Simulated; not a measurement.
# LaCoSi (P4/nmm): convergence with smearing width

Aim: find how far smearing width must go before the results for LaCoSi settle, at r2SCAN. This setting moves, with any that are tied to it; all else stays.

Program: an electronic-structure code. These are calculated values, not measurements. Logs are shortened: lines on timing, memory, paths and dates and some standing lists are left out, and cuts for length are marked.

### 1 The crystal as given

Symmetry: P4/nmm, No. 129, tetragonal system. Conventional cell: a = 4.061 Å, b = 4.061 Å, c = 7.304 Å, α = 90.00°, β = 90.00°, γ = 90.00°. La (site symmetry 4mm) is surrounded by 4 Co at 3.01 Å and 5 Si at 3.08 to 3.35 Å. Co (site symmetry -4m2) has 4 Si at 2.32 Å as nearest neighbours. Si (site symmetry 4mm) has 4 Co at 2.32 Å as nearest neighbours.

The cell comes from a database or a generator and needn't be the stable form of this composition.

### 2 With smearing width 0.3 eV

Input file input.yaml:

```yaml
crystal:
  lattice:
    - [4.06113066, 0.0, 0.0]
    - [0.0, 4.06113066, 0.0]
    - [0.0, 0.0, 7.30427839]
  atoms:
    - { symbol: La, position: [0.5, 0.0, 0.69518019] }
    - { symbol: La, position: [0.0, 0.5, 0.30481981] }
    - { symbol: Co, position: [0.5, 0.5, 0.0], spin: 2.0 }
    - { symbol: Co, position: [0.0, 0.0, 0.0], spin: 2.0 }
    - { symbol: Si, position: [0.5, 0.0, 0.15400196] }
    - { symbol: Si, position: [0.0, 0.5, 0.84599804] }
hamiltonian:
  xc: r2scan
  pseudopotentials: { kind: nc, accuracy: standard }
magnetization:
  spin_polarized: true
kpoints:
  mp_grid: { grid: [6, 6, 3] }
scf:
  occupations: { method: fermi_dirac, width: 0.3 }
output:
  forces: true
  stress: true
  eigenvalues: true
```

Potentials or basis: PseudoDojo standard (PBE files).

Started as:

```sh
> dft run input.yaml --threads 2 --pin off --max-ram 5632MiB --backend cpu --events-out ev --progress --plain --runs-dir out
```

It took 2.2 min on 2 threads of Arm Neoverse V2, shared host; peak memory 2.1 GiB.

What came out:

| Property | Result |
| --- | --- |
| Free energy | -10615.9191 eV |
| Pressure | 0.9 GPa |
| Largest force | 0.226 eV/Å |
| Band gap on the k mesh | none (metal or under the smearing width) |
| Net moment | 0.84 μB per cell |
| Absolute moment | 1.20 μB per cell |
| Site moments | La -0.01; Co +0.50; Si -0.01 μB |

### 3 With smearing width 0.2 eV

Changes to input.yaml since step 2:

```diff
@@ -20,3 +20,3 @@
 scf:
-  occupations: { method: fermi_dirac, width: 0.3 }
+  occupations: { method: fermi_dirac, width: 0.2 }
 output:
```

Potentials or basis: PseudoDojo standard (PBE files).

Started as:

```sh
> dft run input.yaml --threads 2 --pin off --max-ram 5632MiB --backend cpu --events-out ev --progress --plain --runs-dir out
```

Run time: 2.3 min. Hardware: 2 threads of Arm Neoverse V2, shared host; peak memory 2.1 GiB.

Results:

```
Free energy            : -10615.5730 eV
Pressure               : 0.2 GPa
Largest force          : 0.072 eV/Å
Band gap on the k mesh : none (metal or under the smearing width)
Net moment             : 0.92 μB per cell
Absolute moment        : 1.46 μB per cell
Site moments           : La -0.02; Co +0.58; Si -0.01 μB
```

### 4 With smearing width 0.15 eV

Changes to input.yaml since step 3:

```diff
@@ -20,3 +20,3 @@
 scf:
-  occupations: { method: fermi_dirac, width: 0.2 }
+  occupations: { method: fermi_dirac, width: 0.15 }
 output:
```

Started as:

```sh
> dft run input.yaml --threads 2 --pin off --max-ram 5632MiB --backend cpu --events-out ev --progress --plain --runs-dir out
```

It took 2.2 min on 2 threads of Arm Neoverse V2, shared host; peak memory 2.1 GiB.

What came out:

```yaml
Free_energy: -10615.4700 eV
Pressure: -0.1 GPa
Largest_force: 0.027 eV/Å
Band_gap_on_the_k_mesh: none (metal or under the smearing width)
Net_moment: 0.89 μB per cell
Absolute_moment: 1.49 μB per cell
Site_moments: La -0.03; Co +0.59; Si -0.01 μB
```

### 5 With smearing width 0.1 eV

Changes to input.yaml since step 4:

```diff
@@ -20,3 +20,3 @@
 scf:
-  occupations: { method: fermi_dirac, width: 0.15 }
+  occupations: { method: fermi_dirac, width: 0.1 }
 output:
```

Started as:

```sh
> dft run input.yaml --threads 2 --pin off --max-ram 5632MiB --backend cpu --events-out ev --progress --plain --runs-dir out
```

Run time: 1.9 min. Hardware: 2 threads of Arm Neoverse V2, shared host; peak memory 2.1 GiB.

Results:

| Item | Value |
| --- | --- |
| Free energy | -10615.4049 eV |
| Pressure | -0.2 GPa |
| Largest force | 0.012 eV/Å |
| Band gap on the k mesh | none (metal or under the smearing width) |
| Net moment | 0.83 μB per cell |
| Absolute moment | 1.51 μB per cell |
| Site moments | La -0.04; Co +0.58; Si -0.01 μB |

### 6 With smearing width 0.05 eV

Changes to input.yaml since step 5:

```diff
@@ -20,3 +20,3 @@
 scf:
-  occupations: { method: fermi_dirac, width: 0.1 }
+  occupations: { method: fermi_dirac, width: 0.05 }
 output:
```

Potentials or basis: PseudoDojo standard (PBE files).

Started as:

```sh
> dft run input.yaml --threads 2 --pin off --max-ram 5632MiB --backend cpu --events-out ev --progress --plain --runs-dir out
```

Wall time 2 min (2 threads of Arm Neoverse V2, shared host); peak memory 2.1 GiB.

The run converged. Its results:

| Item | Value |
| --- | --- |
| Free energy | -10615.3686 eV |
| Pressure | -0.3 GPa |
| Largest force | 0.008 eV/Å |
| Band gap on the k mesh | none (metal or under the smearing width) |
| Net moment | 0.76 μB per cell |
| Absolute moment | 1.53 μB per cell |
| Site moments | La -0.04; Co +0.57; Si -0.01 μB |

### 7 With smearing width 0.025 eV

Changes to input.yaml since step 6:

```diff
@@ -20,3 +20,3 @@
 scf:
-  occupations: { method: fermi_dirac, width: 0.05 }
+  occupations: { method: fermi_dirac, width: 0.025 }
 output:
```

Started as:

```sh
> dft run input.yaml --threads 2 --pin off --max-ram 5632MiB --backend cpu --events-out ev --progress --plain --runs-dir out
```

It took 2.2 min on 2 threads of Arm Neoverse V2, shared host; peak memory 2.1 GiB.

The run converged. Its results:

| Item | Value |
| --- | --- |
| Free energy | -10615.3587 eV |
| Pressure | -0.3 GPa |
| Largest force | 0.015 eV/Å |
| Band gap on the k mesh | none (metal or under the smearing width) |
| Net moment | 0.69 μB per cell |
| Absolute moment | 1.56 μB per cell |
| Site moments | La -0.05; Co +0.56; Si -0.01 μB |

### 8 With smearing width 0.01 eV

Changes to input.yaml since step 7:

```diff
@@ -20,3 +20,3 @@
 scf:
-  occupations: { method: fermi_dirac, width: 0.025 }
+  occupations: { method: fermi_dirac, width: 0.01 }
 output:
```

Started as:

```sh
> dft run input.yaml --threads 2 --pin off --max-ram 5632MiB --backend cpu --events-out ev --progress --plain --runs-dir out
```

It took 2 min on 2 threads of Arm Neoverse V2, shared host; peak memory 2.1 GiB.

The run converged. Its results:

```yaml
Free_energy: -10615.3558 eV
Pressure: -0.3 GPa
Largest_force: 0.022 eV/Å
Band_gap_on_the_k_mesh: none (metal or under the smearing width)
Net_moment: 0.64 μB per cell
Absolute_moment: 1.59 μB per cell
Site_moments: La -0.06; Co +0.55; Si -0.01 μB
```

### 9 With smearing width 0.005 eV

Changes to input.yaml since step 8:

```diff
@@ -20,3 +20,3 @@
 scf:
-  occupations: { method: fermi_dirac, width: 0.01 }
+  occupations: { method: fermi_dirac, width: 0.005 }
 output:
```

Potentials or basis: PseudoDojo standard (PBE files).

Started as:

```sh
> dft run input.yaml --threads 2 --pin off --max-ram 5632MiB --backend cpu --events-out ev --progress --plain --runs-dir out
```

The log of the run:

```text
Warning: hamiltonian.xc reads the kinetic-energy density τ on the library's norm-conserving files, and those of La, Co, Si were made for PBE. This build holds files of La, Si that were made for r²SCAN, which a deck under this functional can read where it names no table (hamiltonian.pseudopotentials.accuracy or source), types no xc_functional and has no exact exchange, max_exx_coeff or level of output.embedding that keeps them out. To compare such runs, type hamiltonian.pseudopotentials: {kind: paw, frozen_core: stored} on both or, where PAW refuses one, {kind: nc, accuracy: standard}
Warning: RAYON_NUM_THREADS=2 ignored (pool sized by the plan → 2); use --threads N
Engine: dft, aarch64-unknown-linux-gnu
Pseudopotentials: kind: nc
Pseudopotential: La, nc, valence charge 11, recommended cutoff 1496.626244 eV (normal), La.nc.paw (PseudoDojo's, or run here from an input of PseudoDojo's; its table is named by hamiltonian.pseudopotentials.accuracy)
Pseudopotential: Co, nc, valence charge 17, recommended cutoff 1306.14654 eV (normal), Co.nc.paw (PseudoDojo's, or run here from an input of PseudoDojo's; its table is named by hamiltonian.pseudopotentials.accuracy)
Pseudopotential: Si, nc, valence charge 4, recommended cutoff 489.804952 eV (normal), Si.nc.paw (PseudoDojo's, or run here from an input of PseudoDojo's; its table is named by hamiltonian.pseudopotentials.accuracy)
Functional definition: r2SCAN
  parameter k0 = 0.174
  parameter k1 = 0.065
  parameter a1 = 4.9479
  exchange = r2scan_x(k0 = k0, k1 = k1, a1 = a1)
  correlation = r2scan_c
Crystal: 6 atoms, lattice volume = 120.468 Å³
Basis set: ecut = 1496.626244 eV, 15779 PW (Γ), exchange–correlation on 216×216×384 points (64 copies of the dense FFT grid, shifted against one another)
Bands: 41, of which v1, the nominal top of the filled ones, is band 32 counted from 1 (31 counted from 0)
Symmetry: 16 space group operations
Space group: P4/nmm (ITA 129), of the structure as read, at distance tolerance 4.9e-5 Å
Magnetic group: BNS 129.411 (UNI 1071), of the structure as read, at distance tolerance 4.9e-5 Å
k-points: 20 of 108
Non-local potential: La, projectors of the file, l = 0: 2, l = 1: 2, l = 2: 2, l = 3: 2
Non-local potential: Co, projectors of the file, l = 0: 2, l = 1: 2, l = 2: 2
Non-local potential: Si, projectors of the file, l = 0: 2, l = 1: 2, l = 2: 2
Initial density: superposition of atomic densities (chi_scale 0.1, normalization cell, long waves kept (reshape's long-wave potential 0.10 eV rms))
Starting moments: Σ|m| = 4 μB on 2 of 6 sites
[... 19 lines left out ...]
SCF iter  15: F=—  HF=-10615.355166 eV  |F-HF|=—  |Δ(HF+E_count)|=   1.72e-6  Δρ=1.41e-5 (↑1.41e-5 ↓1.23e-5)  dr2=3.74e-7  dr2_τ=5.82e-8  dr2_m=1.23e-8  M=0.645 μB ∫|m|=1.591 μB  β_m=1.20  ethr=1.52e-9  ⟨swp⟩=3.0  Hψ=2581  notcnv=0  defer=141  κ⁻¹=1.1e-5(r=8)
SCF iter  16: F=—  HF=-10615.355167 eV  |F-HF|=—  |Δ(HF+E_count)|=   7.74e-7  Δρ=7.19e-6 (↑5.76e-6 ↓7.19e-6)  dr2=8.79e-8  dr2_τ=2.99e-8  dr2_m=4.28e-9  M=0.645 μB ∫|m|=1.591 μB  β_m=1.20  ethr=1.56e-10  ⟨swp⟩=42.1  Hψ=15166  notcnv=0  κ⁻¹=1.1e-5(r=8)
SCF iter  17: F=-10615.355167 eV  HF=-10615.355167 eV  |F-HF|=2.65e-8  |Δ(HF+E_count)|=   1.81e-7  Δρ=3.64e-6 (↑3.64e-6 ↓3.63e-6)  dr2=2.17e-8  dr2_τ=4.90e-9  dr2_m=4.44e-10  M=0.645 μB ∫|m|=1.591 μB  ethr=1.37e-10  ⟨swp⟩=8.1  Hψ=7075  notcnv=0
SCF 1 converged in 17 iterations: F = -10615.355167 eV  dr2 = 2.17e-8
this state was not tested for a lower state beside it, because the mixer in use, unlike msr1, does not test its closes by its own steps (another_mixer; see scf.mixing.algorithm and scf.lower_state_search)
SCF converged after 17 iterations
Magnetization: 0.6447 μB (32.3224 up, 31.6776 down)
Absolute magnetization: 1.5912 μB (∫|ρ↑−ρ↓|)
Spin contamination: 0.1990 ħ² per cell (⟨S²⟩ above its minimum at these occupations)
Per-site moments (μB) at R_I (Å): [(-0.054673766244778634, 1.2430184761257432), (-0.054673766244778856, 1.2430184761257432), (0.5535883910728129, 0.9575452736266055), (0.5535883910728128, 0.9575452736266055), (-0.0144299579857968, 0.9575452736266057), (-0.014429957985796691, 0.9575452736266055)]
Free energy (F): -10615.355167 eV
Harris-Foulkes:  -10615.355167 eV  (|F-HF|=2.65e-8)
Internal energy: -10615.354626 eV  (E = F + TS)
E sigma→0 (E₀):  -10615.354897 eV
Entropy (-TS):   -0.000541 eV (-0.090 meV/atom)
Fermi energy:    12.603204 eV
--- Per-component energies (eV) ---
  E_band       = -744.845918
  E_kinetic    = 4252.832667
  E_local      = -11907.273206  (includes V_loc(G=0)·N_el)
  E_nonlocal   = -782.822359
  E_hartree    = 4686.086992
  E_xc         = -2217.177964
  E_vxc        = -1787.970026  (∫ρ·V_xc dr)
  E_vtau       = 108.207537  (kinetic-family band-sum trace: ∫τ·v_τ [+ j·A + Jᵃ·Aᵃ] dr)
  E_ewald      = -4647.000756
  E_smearing   = -0.000541  (= −TS)
  E_closure    = 0.000000  (closes the sum)
  Σ components = -10615.355167   (vs F -10615.355167, Δ=0.00e0)
--- Forces (eV/Å), atoms counted from 1 ---
  atom   1  La    -0.00000000     0.00000000     0.02011184
  atom   2  La     0.00000000     0.00000000    -0.02011184
  atom   3  Co     0.00000000     0.00000000    -0.00000000
  atom   4  Co     0.00000000     0.00000000     0.00000000
  atom   5  Si     0.00000000     0.00000000    -0.02585101
  atom   6  Si     0.00000000     0.00000000     0.02585101
  max |Σ_I F_I| component: 0.00e0 eV/Å
--- Stress (GPa, compression-positive) ---
       -0.493805       0.000000       0.000000
        0.000000      -0.493805       0.000000
        0.000000       0.000000       0.077071
  P = ⅓ Tr σ = -0.3035 GPa (-3.035 kbar)
--- Band table (eV; the first three rows and the last of 40) ---
  k-point 0 ↑: bands = ["-86.4469", "-86.4416", "-48.3058", "-48.3058", "-48.2715", "-48.2715", "-47.9137", "-47.9064", "-21.2067", "-21.1480", "-4.7188", "-4.2742", "-4.2498", "-4.2498", "-4.1134", "-4.1134", "2.6247", "4.5706", "8.2517", "9.1987", "9.3005", "9.4666", "9.4666", "10.1475", "10.2667", "10.2667", "11.5104", "11.6061", "11.6061", "11.6282", "11.8315", "12.6106", "12.9067", "13.1459", "14.0784", "15.2982", "15.2982", "15.6020", "15.6020", "15.9726", "15.9727"]
  k-point 1 ↑: bands = ["-86.4469", "-86.4416", "-48.3058", "-48.3058", "-48.2715", "-48.2715", "-47.9137", "-47.9064", "-21.2039", "-21.1508", "-4.6354", "-4.3760", "-4.2482", "-4.2482", "-4.1151", "-4.1151", "2.7875", "4.5247", "8.1435", "8.7438", "9.3012", "9.4587", "9.4587", "10.2577", "10.2577", "10.2597", "11.5027", "11.6282", "11.6772", "11.6772", "11.7513", "11.9633", "13.3411", "13.4343", "15.1706", "15.1706", "15.1818", "15.5093", "15.5093", "15.8398", "16.2731"]
  k-point 2 ↑: bands = ["-86.4465", "-86.4420", "-48.3036", "-48.3035", "-48.2740", "-48.2738", "-47.9132", "-47.9069", "-21.1955", "-21.1445", "-4.6724", "-4.4289", "-4.2593", "-4.2272", "-4.2258", "-4.1085", "2.8877", "4.6811", "8.5476", "9.1806", "9.3003", "9.3579", "9.5660", "9.6535", "10.0013", "10.6449", "11.2058", "11.3509", "11.3949", "11.7841", "12.2207", "12.5276", "12.8240", "13.3513", "14.0926", "14.3549", "14.8281", "15.1240", "15.2515", "16.3840", "16.6418"]
  k-point 19 ↓: bands = ["-85.6658", "-85.6658", "-47.4066", "-47.4066", "-47.3813", "-47.3813", "-47.3623", "-47.3623", "-21.1646", "-21.1646", "-4.7252", "-4.7252", "-4.5270", "-4.5270", "-4.4135", "-4.4135", "4.4283", "4.4283", "7.5210", "7.5210", "9.8928", "9.8928", "10.3650", "10.3650", "11.2568", "11.2568", "11.2735", "11.2735", "11.5807", "11.5807", "11.7519", "11.7519", "13.4528", "13.4528", "13.7678", "13.7678", "16.3919", "16.3919", "16.8099", "16.8099", "17.3687"]
```

It took 2.2 min on 2 threads of Arm Neoverse V2, shared host; peak memory 2.1 GiB.

What came out:

```
Free energy            : -10615.3552 eV
Pressure               : -0.3 GPa
Largest force          : 0.026 eV/Å
Band gap on the k mesh : none (metal or under the smearing width)
Net moment             : 0.64 μB per cell
Absolute moment        : 1.59 μB per cell
Site moments           : La -0.05; Co +0.55; Si -0.01 μB
```

### 10 Summary

| smearing width | energy less the tightest run, at zero smearing (meV/atom) | pressure (GPa) | largest force (eV/Å) | absolute moment (μB) | SCF cycles | CPU time (s) | peak memory (GiB) |
| --- | --- | --- | --- | --- | --- | --- | --- |
| 0.3 eV | 17.61 | 0.89 | 0.226 | 1.20 | 18 | 270 | 2.1 |
| 0.2 eV | 5.23 | 0.20 | 0.072 | 1.46 | 17 | 270 | 2.1 |
| 0.15 eV | 1.48 | -0.06 | 0.027 | 1.49 | 18 | 250 | 2.1 |
| 0.1 eV | -0.16 | -0.23 | 0.012 | 1.51 | 17 | 230 | 2.1 |
| 0.05 eV | -0.20 | -0.29 | 0.008 | 1.53 | 17 | 230 | 2.1 |
| 0.025 eV | -0.05 | -0.31 | 0.015 | 1.56 | 16 | 260 | 2.1 |
| 0.01 eV | -0.04 | -0.31 | 0.022 | 1.59 | 16 | 230 | 2.1 |
| 0.005 eV | 0.00 | -0.30 | 0.026 | 1.59 | 17 | 260 | 2.1 |

Against the tightest run, the energy stays within 1 meV/atom from 0.1 eV on; the pressure stays within 0.1 GPa from 0.1 eV on; the largest force stays within 0.005 eV/Å from 0.01 eV on; the absolute moment stays within 0.02 μB from 0.01 eV on. Narrower smearing needs a denser k mesh, so at a fixed mesh the narrowest width isn't the most accurate. The tightest run that finished is the yardstick and may itself not be fully converged.

Caveats: the meta-GGA runs on potentials made for a GGA; the magnetic or orbital state may not be the lowest; the potentials were made for another functional, which shifts forces and pressure.
